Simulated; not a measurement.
Runs of the program on MnSe. It takes space group F-43m (No. 216, cubic). Conventional cell: a = 5.820 Å, b = 5.820 Å, c = 5.820 Å, α = 90.00°, β = 90.00°, γ = 90.00°. Around Se (site symmetry -43m) lie 4 Mn at 2.52 Å. Mn (site symmetry -43m) is surrounded by 4 Se at 2.52 Å.

| level | U | hubbard projectors | double counting | gap on the mesh (eV) | pressure (GPa) | moment (μB) |
| --- | --- | --- | --- | --- | --- | --- |
| PBEsol+U | Mn d U = 8 eV | ortho-atomic (the default) | fll (the default) | 0.93 | 6.2 | 5.00 |
| PBEsol+U | Mn d U = 5 eV | ortho-atomic (the default) | fll (the default) | 0.78 | 4.4 | 5.00 |
| PBEsol+U | Mn d U = 3 eV | ortho-atomic (the default) | fll (the default) | (b) | 3.0 | 5.00 |
| PBEsol+U | Mn d U = 6 eV | ortho-atomic (the default) | fll (the default) | 0.84 | 5.0 | 5.00 |
| PBEsol+U | Mn d U = 2 eV | ortho-atomic (the default) | fll (the default) | 0.46 | (a) | 5.00 |
| PBEsol | - | - | - | none | -0.3 | 4.87 |
| PBEsol+U | Mn d U = 4 eV | ortho-atomic (the default) | fll (the default) | 0.71 | 3.7 | 5.00 |
| PBEsol+U | Mn d U = 1 eV | ortho-atomic (the default) | fll (the default) | none | 1.4 | 4.99 |

Alike in all rows: task projected density of states; potentials or basis built-in PAW; spin collinear, ferromagnetic start; cell as given; k mesh 8 × 8 × 8; cutoff (eV) 420; smearing fermi-dirac 0.05 eV.

Problem. Fill in the values left out.

Solution. (a) 2.3; (b) 0.62.

Caveats: a cell with one magnetic atom can't hold antiferromagnetic order, which such compounds often take; the PAW data sets come from PBE, with cores solved anew for the run's functional, which leaves a small shift of forces and pressure; the density of states is complete only up to the lowest level of the last band computed; the magnetic or orbital state may not be the lowest (some runs); semilocal functionals often make such compounds metallic where correlation or magnetic order opens a gap, which also shifts bond lengths (some runs).

A k mesh can miss the band edges, and the runs leave out spin-orbit coupling on Se.

A gap of «none» marks a metal or a gap under the smearing width.

Time and hardware: 8 timed runs behind this (inputs of 2 atoms) needed 4.4 to 5 s of wall time each (median 4.7 s), on 2 threads of Intel Xeon 6975P-C (Granite Rapids). Launch command: `dft run input.yaml --threads 2 --pin off --max-ram 5632MiB --backend cpu --events-out ev --progress --plain --runs-dir out`. The hosts were shared, so the times are rough. The program was a development build.
